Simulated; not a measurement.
## Strain and the gap of SrCd2Sb2 (P-3m1)

SrCd2Sb2 (started from an entry of an open crystallographic database), relaxed with r2SCAN in a plane-wave code. It is trigonal, P-3m1 (No. 164); conventional cell a = 4.752 Å, c = 7.876 Å, 30.80 Å³ an atom. Sr has 6 Sb at 3.38 Å; Cd has 4 Sb at 2.89–2.99 Å; Sb has 4 Cd at 2.89–2.99 Å and 3 Sr at 3.38 Å.

The axes x, y and z are those of this cell:
```xyz
5
Lattice="4.7515 0.0000 0.0000 -2.3758 4.1150 0.0000 0.0000 0.0000 7.8756" Properties=species:S:1:pos:R:3 pbc="T T T"
Sr    0.0000    0.0000    0.0000
Cd    0.0000    2.7433    4.9722
Cd    2.3758    1.3717    2.9034
Sb    0.0000    2.7433    1.9818
Sb    2.3758    1.3717    5.8938
```

Unstrained: The r2SCAN gap is indirect, 0.343 eV (Γ to Γ–A (0.38 of the way from Γ)), below the direct gap of 0.393 eV at Γ. With HSE06 the valence top lies at Γ and the conduction bottom at Γ–A (0.20 of the way from Γ), 0.594 eV higher; the smallest vertical gap, at Γ, is 0.623 eV. Meshes: r2SCAN 6×6×4, HSE06 6×6×2. Strains are changes of length per length, and xy shears are angles. After each strain the atoms were relaxed again with r2SCAN within the symmetry that the strain leaves, so tilts or polar shifts that break it weren't tested; points keep the names that they have in the unstrained zone. The values are computed, spin-unpolarised, and not measurements.

Changes of the least gap in eV (an overlap counts as a negative gap):

| strain | volume change (%) | space group | r2SCAN | HSE06 | energy rise, r2SCAN (meV/atom) |
| --- | --- | --- | --- | --- | --- |
| xy shear, engineering strain (angle) -5.21 % | -0.1 | P-1 | -0.094 | -0.096 | 6.9 |
| uniaxial -5.91 % along x | -5.9 | C2/m | +0.072 | +0.027 | 30.3 |
| uniaxial -4.95 % along y | -5.0 | C2/m | +0.027 | -0.025 | 20.6 |

Xy shear, engineering strain (angle) -5.21 %. HSE06: the gap goes from 0.594 to 0.498 eV (-0.096 eV); the edges go from Γ → Γ–A (0.20) to Γ → (-0.009, 0.003, 0.316); with r2SCAN the top three valence levels at Γ, grouped 2+1 from the top over 135 meV, become 1+1+1 over 343 meV. Stress change with r2SCAN, compression positive: xx 0.00, yy +0.12, zz +0.02, xy +1.39, xz -0.10 GPa.

Uniaxial -5.91 % along x, other directions held. HSE06: the gap goes from 0.594 to 0.621 eV (+0.027 eV); the edges go from Γ → Γ–A (0.20) to Γ → M; with r2SCAN the top three valence levels at Γ, grouped 2+1 from the top over 135 meV, become 1+1+1 over 629 meV. Stress change with r2SCAN, compression positive: xx +5.59, yy +2.06, zz +1.67, yz -0.20 GPa.

Uniaxial -4.95 % along y, other directions held. HSE06: the gap goes from 0.594 to 0.569 eV (-0.025 eV); the M points, equivalent before, split by 517 meV, and the conduction bottom lies at those like (0, 1/2, 0); the edges go from Γ → Γ–A (0.20) to Γ → M; with r2SCAN the top three valence levels at Γ, grouped 2+1 from the top over 135 meV, become 1+1+1 over 448 meV. Stress change with r2SCAN, compression positive: xx +1.78, yy +4.48, zz +1.36, yz +0.13 GPa.

Spin-orbit coupling is left out, which matters wherever the heavy atoms make up the band edges.

Where an edge lies off the special points, it is a point of the mesh or the k point where a search put PBE's edge or least direct gap, reused for the other functionals, whose own edges may lie a little apart.

Coordinates of k points refer to the reciprocal vectors of the primitive cell of the runs.

The meshes of the hybrids are coarse, so their gaps aren't converged to the digits shown.

The splittings at Γ are without spin-orbit coupling, which exceeds them in such compounds, regroups them and changes the shifts of the gap.

Wall times with 5 atoms in the input: r2SCAN single point (4 runs), 7.9 to 22 s each; HSE06 single point (4 runs), 2.5 to 4.6 min each. They ran on 4 threads of Arm Neoverse V1. Launch command: `dft run input.yaml --threads 4 --pin off --max-ram 4608MiB --backend cpu --events-out ev --progress --plain --runs-dir out`. Each time covers all that its run computed. The hosts were shared with other jobs. The program was a development build.
